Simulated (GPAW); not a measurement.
# ZrS2: relaxation of cell and atoms with PBE+D3

Crystal: ZrS2.

```xyz
3
Lattice="3.6914 0.0000 0.0000 -1.8457 3.1968 0.0000 0.0000 0.0000 6.0411" Properties=species:S:1:pos:R:3 pbc="T T T"
Zr    0.0000    0.0000    0.0000
S     0.0000    2.1312    1.4372
S     1.8457    1.0656    4.6038
```

The cell is a database's computed one.

| Quantity | Value |
| --- | --- |
| Program | GPAW 26.7.0 |
| Task | relaxation of cell and atoms |
| Functional | PBE |
| Dispersion | D3 |
| Potentials or basis | GPAW PAW data sets (gpaw-data 1.2.1) |
| Cutoff | 600 eV |
| Basis | pw |
| k mesh | 6 × 6 × 3 |
| Occupations | fermi-dirac, width 0.05 eV |
| Spin | no spin polarisation |
| Target pressure | -1 GPa |
| Maxiter | 150 |
| Optimizer | BFGS |
| Fmax | 0.05 eV/Å |
| Max steps | 60 |
| Target pressure | -1 GPa |

The pressure after relaxing is -1.1 GPa. The largest force after relaxing is 0.047 eV/Å. The band gap on the k mesh is 1.13 eV, indirect (least direct gap 1.63 eV) and the dispersion energy per atom is -0.201 eV.

Forces on the atoms (eV/Å):
```
Zr   0.000  0.000  0.000
S    0.000  0.000  0.047
S    0.000  0.000 -0.047
```

Stress tensor (GPa, compression positive):
```
-1.28  0.00  0.00
 0.00 -1.28  0.00
 0.00  0.00 -0.69
```

Final structure:
```
Zr S
1.0
     3.69138    0.00000    0.00000
    -1.84569    3.19683    0.00000
     0.00000    0.00000    6.04108
Zr S
1 2
Direct
  0.00000 0.00000 0.00000
  0.33333 0.66667 0.23791
  0.66667 0.33333 0.76209
```

Levels at points of the mesh, in eV from the valence-band top:
```csv
k point,band 8,band 9,band 10,band 11,band 12,band 13,band 14,band 15,band 16,band 17
"(0.00, 0.00, 0.00)",-2.72,-2.72,-0.04,-0.04,0.00,1.63,1.63,2.47,5.04,5.04
"(0.50, 0.50, 0.00)",-2.51,-2.39,-2.29,-1.60,-1.12,1.24,3.28,3.54,5.71,5.97
```

Run time: 16 s on 1 thread of Arm Neoverse V2, with other jobs on the host, peak memory 0.17 GiB.

Caveat: the relaxation stopped at its first step, so nothing moved; the real-space grid changes only in steps as the cell moves; an odd mesh through Γ misses points on the zone boundary, where band edges often lie.
